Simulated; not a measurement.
A first try at a band structure of CaS, space group Fm-3m, using the DFT code, driven from Python.

`POSCAR_cas`
```text
CaS
1.0
   0.00000000    2.84300000    2.84300000
   2.84300000    0.00000000    2.84300000
   2.84300000    2.84300000    0.00000000
Ca S
1 1
Direct
   0.00000000    0.00000000    0.00000000
   0.50000000    0.50000000    0.50000000
```

`cas_bands.py`:
```python
# -*- coding: utf-8 -*-
"""Bands of CaS along a path through the zone."""

from pathlib import Path
import warnings

import dft as az
from ase.io import read
import matplotlib.pyplot as plt
import numpy as np

warnings.simplefilter("ignore", az.DeckWarning)

atoms = read("POSCAR_cas", format="vasp")
cell = az.Crystal.from_ase(atoms)

# high-symmetry points in fractions of the reciprocal vectors
path = [
    ("G", (0.0, 0.0, 0.0)),
    ("X", (0.5, 0.0, 0.5)),
    ("U", (0.625, 0.25, 0.625)),
]
calculation = cell.calculation()
calculation = calculation.functional("pbe")
calculation = calculation.pseudopotentials("paw")
calculation = calculation.basis(17 * az.Ha)
calculation = calculation.kpoints(length=14)
calculation = calculation.occupations("Fixed")
calculation = calculation.hubbard("Cu", "d", u_eff=4.0)
calculation = calculation.band_structure([point for _, point in path], intervals=8)
calculation = calculation.density()
calculation = calculation.potential()
calculation = calculation.electron_localization_function()
calculation = calculation.output_files(volumetric_format="npy")
result = calculation.run(threads=1, pin="off")
summary = result.report

n_atoms = len(summary["lattice"]["sites"])
print("F =", round(summary["free_energy_ev"], 4), "eV for", n_atoms, "atoms")
print("E(sigma -> 0) =", round(summary["energy_sigma0_ev"], 4), "eV, TS =", round(summary["entropy_ts_ev"], 5), "eV")
print("closed by", summary["closed_by"], "after", summary["n_iterations"], "iterations")

folder = Path(result.write_results("fields"))
for name in sorted(p.name for p in folder.glob("*.npy")):
    field = np.load(folder / name)
    print(f"{name:16s} {str(field.shape):16s} min {field.min():10.4f}  mean {field.mean():10.4f}  max {field.max():10.4f}")

print("energy terms (eV)")
for term, value in summary["components"].items():
    if abs(value) > 1e-9:
        print(f"  {term:26s} {value:16.5f}")

bands = result.band_structure()
fermi = bands.fermi_energy_ev
reciprocal = 2 * np.pi * np.linalg.inv(result.lattice.cell_ang).T
steps = np.linalg.norm(np.diff(bands.kpoints_frac @ reciprocal, axis=0), axis=1)
distance = np.concatenate([[0], np.cumsum(steps)])
fig, ax = plt.subplots(figsize=(5, 4))
for channel, colour in zip(bands.channels, ("C0", "C3")):
    ax.plot(distance, channel.eigenvalues_ev - fermi, colour, lw=1)
ax.set_xticks(distance[::8], [label for label, _ in path])
ax.set(ylim=(-6, 6), ylabel="E - E_F (eV)", xlim=(0, distance[-1]))
ax.grid(axis="x")
fig.savefig("bands.png", dpi=100)
first = bands.channels[0].eigenvalues_ev - fermi
near = np.argsort(np.abs(first.mean(axis=0)))[:4]
for band in sorted(near):
    print(f"band {band + 1}: {first[:, band].min():.3f} to {first[:, band].max():.3f} eV")
```

```console
$ python cas_bands.py
Traceback (most recent call last):
  File "cas_bands.py", line 29, in <module>
    calculation = calculation.hubbard("Cu", "d", u_eff=4.0)
  ...
dft.errors.InputError: .hubbard: no 'Cu' in the crystal as it stands (species: Ca, S)  [hamiltonian.hubbard[].species]
$ echo $?
1
```
(Library frames cut from the traceback.)

What is wrong, and how is it mended?

The fault: a Hubbard U is put on an element that the cell lacks. The change:

The script, `cas_bands.py`:
```python
# -*- coding: utf-8 -*-
"""Bands of CaS along a path through the zone."""

from pathlib import Path
import warnings

import dft as az
from ase.io import read
import matplotlib.pyplot as plt
import numpy as np

warnings.simplefilter("ignore", az.DeckWarning)

atoms = read("POSCAR_cas", format="vasp")
cell = az.Crystal.from_ase(atoms)

# high-symmetry points in fractions of the reciprocal vectors
path = [
    ("G", (0.0, 0.0, 0.0)),
    ("X", (0.5, 0.0, 0.5)),
    ("U", (0.625, 0.25, 0.625)),
]
calculation = cell.calculation()
calculation = calculation.functional("pbe")
calculation = calculation.pseudopotentials("paw")
calculation = calculation.basis(17 * az.Ha)
calculation = calculation.kpoints(length=14)
calculation = calculation.occupations("Fixed")
calculation = calculation.band_structure([point for _, point in path], intervals=8)
calculation = calculation.density()
calculation = calculation.potential()
calculation = calculation.electron_localization_function()
calculation = calculation.output_files(volumetric_format="npy")
result = calculation.run(threads=1, pin="off")
summary = result.report

n_atoms = len(summary["lattice"]["sites"])
print("F =", round(summary["free_energy_ev"], 4), "eV for", n_atoms, "atoms")
print("E(sigma -> 0) =", round(summary["energy_sigma0_ev"], 4), "eV, TS =", round(summary["entropy_ts_ev"], 5), "eV")
print("closed by", summary["closed_by"], "after", summary["n_iterations"], "iterations")

folder = Path(result.write_results("fields"))
for name in sorted(p.name for p in folder.glob("*.npy")):
    field = np.load(folder / name)
    print(f"{name:16s} {str(field.shape):16s} min {field.min():10.4f}  mean {field.mean():10.4f}  max {field.max():10.4f}")

print("energy terms (eV)")
for term, value in summary["components"].items():
    if abs(value) > 1e-9:
        print(f"  {term:26s} {value:16.5f}")

bands = result.band_structure()
fermi = bands.fermi_energy_ev
reciprocal = 2 * np.pi * np.linalg.inv(result.lattice.cell_ang).T
steps = np.linalg.norm(np.diff(bands.kpoints_frac @ reciprocal, axis=0), axis=1)
distance = np.concatenate([[0], np.cumsum(steps)])
fig, ax = plt.subplots(figsize=(5, 4))
for channel, colour in zip(bands.channels, ("C0", "C3")):
    ax.plot(distance, channel.eigenvalues_ev - fermi, colour, lw=1)
ax.set_xticks(distance[::8], [label for label, _ in path])
ax.set(ylim=(-6, 6), ylabel="E - E_F (eV)", xlim=(0, distance[-1]))
ax.grid(axis="x")
fig.savefig("bands.png", dpi=100)
first = bands.channels[0].eigenvalues_ev - fermi
near = np.argsort(np.abs(first.mean(axis=0)))[:4]
for band in sorted(near):
    print(f"band {band + 1}: {first[:, band].min():.3f} to {first[:, band].max():.3f} eV")
```

With that change:

Running `python cas_bands.py` prints:
```text
F = -2723.2495 eV for 2 atoms
E(sigma -> 0) = -2723.2495 eV, TS = 0.0 eV
closed by deck_thresholds after 7 iterations
elf.npy          (30, 30, 30)     min     0.0013  mean     0.3682  max     0.8692
rho.npy          (30, 30, 30)     min    -0.0421  mean     0.3481  max     6.9117
v_es.npy         (30, 30, 30)     min   -70.6966  mean     3.2586  max    10.4450
v_tot.npy        (30, 30, 30)     min  -101.4460  mean    -6.1196  max     5.4596
energy terms (eV)
  e_band                           -133.74089
  e_kinetic                         386.77465
  e_local                          -821.76245
  e_nonlocal                         91.68353
  e_hartree                         269.99056
  e_xc                             -236.12121
  e_vxc                            -260.95384
  e_paw                           -1458.68050
  e_vpaw                            -69.46804
  e_augmentation_tail                -0.00000
  e_ewald                          -955.13409
band 6: -2.318 to 0.000 eV
band 7: -1.878 to 0.000 eV
band 8: -1.027 to 0.000 eV
band 9: 2.343 to 4.154 eV
```

Caveats:
- Absolute energies stand on the zero of these potentials, so only differences at equal settings mean something. A total without «per atom» is that of the cell as typed.
- The energy terms are those on the plane-wave grid, with the one-centre PAW part apart; e_band, e_vxc and e_vpaw aren't summands of the total.
- The computed bands are complete only to about 4.2 eV above the Fermi level.
- Energy and stress may still move on a finer k-point mesh.
- Of the deposited cell: the entry's cell lengths or inner coordinates differ somewhat from later room-temperature determinations.
- Densities and potentials on the grid are those of the valence electrons, and inside the cores they hang on the potentials used.
- The starting cell is as deposited in a crystallographic database; the results hold for this polymorph, which needn't be the stable one.
- Levels are Kohn-Sham eigenvalues on this mesh.

(A comment or docstring line of the script was reworded after the run, the code is as it ran; lines on the test bed's own set-up are left out of the output.)
